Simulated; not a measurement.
TaF3: the effect of functional

The system is TaF3.

```
CELL_PARAMETERS angstrom
3.97771 0.00000 0.00000
0.00000 3.97771 0.00000
0.00000 0.00000 3.97771
ATOMIC_POSITIONS crystal
Ta 0.00000 0.00000 0.00000
F 0.00000 0.00000 0.50000
F 0.00000 0.50000 0.00000
F 0.50000 0.00000 0.00000
```

The cell isn't the ideal one: volume scaled by 1.06.

Alike in all runs:

```yaml
Program: an electronic-structure code
Task: single point
Potentials_or_basis: all-electron LAPW, scalar-relativistic
Basis_error_allowed: 0.002 eV/atom
k_mesh: 7 × 7 × 7
Occupations: fermi-dirac, width 0.05 eV
Spin: no spin polarisation
```

| functional | cutoff | pressure (GPa) |
| --- | --- | --- |
| LDA | 446 eV (chosen from the basis error) | ? |
| PBEsol | 447 eV (chosen from the basis error) | 10.1 |
| r2SCAN | 447 eV (chosen from the basis error) | 11.6 |

**Question.** What does the run with functional LDA give?

**Answer.** Pressure 5.7 GPa.

Wall-clock times with 4 atoms in the input: LDA single point, 13 s; PBEsol single point, 16 s; r2SCAN single point, 17 s. They ran on 2 threads of Arm Neoverse V2. The times give a sense of scale, and aren't a controlled comparison. The hosts were shared, and the program was a development build.
